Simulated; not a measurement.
Crystal: CuO (Tenorite).

```
Cu O
1.0
     2.34185   -1.71130    0.00000
     2.34185    1.71130    0.00000
    -0.85003    0.00000    5.05787
Cu O
2 2
Direct
  0.50000 0.00000 0.50000
  0.00000 0.50000 0.00000
  0.41840 0.58160 0.75000
  0.58160 0.41840 0.25000
```

Base run:

```yaml
Program: an electronic-structure code
Functional: revPBE
Potentials_or_basis: built-in PAW
Cutoff: "420 eV (not typed: the program's choice for these potentials)"
k_mesh: 10 × 10 × 5
Occupations: fermi-dirac, width 0.05 eV
Spin: no spin polarisation
```

Its results: band gap on the k mesh none (metal or under the smearing width); pressure 9.8 GPa; largest force 0.211 eV/Å.

After a change of settings the same cell gave: band gap on the k mesh none (metal or under the smearing width); pressure 11.3 GPa; largest force 0.191 eV/Å. Which change was it?
A. functional from revPBE to RPBE
B. functional from revPBE to r2SCAN; cutoff from 420 eV (not typed: the program's choice for these potentials) to 500 eV (not typed: the program's choice for these potentials)
C. functional from revPBE to PBEsol

A.

Caveats: the run has no spin polarisation; semilocal functionals often make such compounds metallic where correlation or magnetic order opens a gap, which also shifts bond lengths; the PAW data sets come from PBE, with cores solved anew for the run's functional, which leaves a small shift of forces and pressure.

Runs at the PBE level aren't shown here.

Wall times with 4 atoms in the input: PBEsol band structure, 16 s; revPBE band structure, 18 s; RPBE band structure, 19 s; r2SCAN band structure, 32 s. They ran on 2 threads of Intel Xeon at 2.5 GHz (Skylake/Cascade Lake). The times give a sense of scale, and aren't a controlled comparison. The hosts were shared, and the program was a development build.
